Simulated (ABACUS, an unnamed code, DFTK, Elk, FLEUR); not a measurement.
Equation of state of LaP under PBEsol

```
CELL_PARAMETERS angstrom
0.00000 3.01250 3.01250
3.01250 0.00000 3.01250
3.01250 3.01250 0.00000
ATOMIC_POSITIONS crystal
La 0.00000 0.00000 0.00000
P 0.50000 0.50000 0.50000
```

The cell was scaled at fixed shape and fractions and run with DFTK, PseudoDojo SR PBEsol 0.4.1 standard (PBEsol), cutoff 1497 eV; PBEsol, k mesh 8 × 8 × 8 on the cell of 2 atoms, fermi-dirac occupations of 0.05 eV, no spin polarisation, no spin-orbit coupling. Energies are those that the program minimises, any entropy of the smearing included. For a metal such a mesh isn't converged to the digits shown.

```csv
V (Å³/atom),energy over the lowest row (meV/atom)
25.6986,9.01
26.2454,1.59
26.7921,0.00
27.3389,3.67
27.8857,12.13
28.4325,?
28.9792,41.63
```

Problem. Fit the third-order Birch-Murnaghan form, give V0, B0 and B′, and predict the energy left open.

Solution. With y = (V0/V)^(2/3), E = E0 + (9 V0 B0/16) [(y - 1)³ B′ + (y - 1)² (6 - 4y)]. Least squares through the rows shown give V0 = 26.6764 Å³/atom, E0 = -0.12 meV, B0 = 76.91 GPa (1 eV/Å³ = 160.218 GPa) and B′ = 3.82, with a largest miss of 0.01 meV. At V = 28.4325 the form with these constants gives 24.92 meV; the run gave 24.92 meV an atom. Other set-ups at this level, from all their volumes (Å³/atom, GPa): ABACUS, PseudoDojo NC SR 0.4.1 PBEsol standard, plane waves: V0 26.676, B0 76.92; Elk, all-electron APW+lo, large basis: V0 26.724, B0 76.87; FLEUR, all-electron, FLAPW: V0 26.726, B0 76.86; the unnamed code, all-electron LAPW, scalar-relativistic: V0 26.720, B0 76.86.

Wall times with 2 atoms in the input, where recorded: PBEsol equation of state in the unnamed code, 19 s on 2 threads. Time covers all that its run computed. The hosts were shared with other jobs. The unnamed code was a development build.
